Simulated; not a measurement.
The system is SrTl.

```
CELL_PARAMETERS angstrom
4.03200 0.00000 0.00000
0.00000 4.03200 0.00000
0.00000 0.00000 4.03200
ATOMIC_POSITIONS crystal
Tl 0.49781 0.50997 0.50046
Sr 0.99145 0.03025 0.00707
```

The cell isn't the ideal one: atoms moved at random, drawn with an rms of 0.1 Å.

- Program: an electronic-structure code
- Task: relaxation of the atoms
- Functional: PBEsol
- Potentials or basis: all-electron LAPW, scalar-relativistic
- Basis error allowed: 0.001 eV/atom
- k mesh: 7 × 7 × 7
- Occupations: methfessel-paxton, width 0.2 eV
- Spin: no spin polarisation

At the start: volume 32.77 Å³/atom.

Where does the relaxation end?

Over 4 steps the energy falls by 3.7 meV/atom; space group Pm-3m (No. 221, to 0.05 Å).

Step by step:
```
step  energy change (eV)  largest force (eV/Å)
   1              0.0000                0.1650
   2             -0.0071                0.0325
   3             -0.0074                0.0009
   4             -0.0074                0.0009
```

Final structure:
```
Tl Sr
1.0
     4.03200    0.00000    0.00000
     0.00000    4.03200    0.00000
     0.00000    0.00000    4.03200
Tl Sr
1 1
Direct
  0.49465 0.52005 0.50375
  0.99461 0.02016 0.00378
```

The PBEsol relaxation behind this (2 atoms in its input) took 3.3 min of wall time on one thread of Arm Neoverse V2, with a peak memory of 0.59 GiB. Command: `dft run input.yaml --threads 1 --pin off --max-ram 3072MiB --backend cpu --events-out ev --progress --plain --runs-dir out`. The host was shared, and the program was a development build.
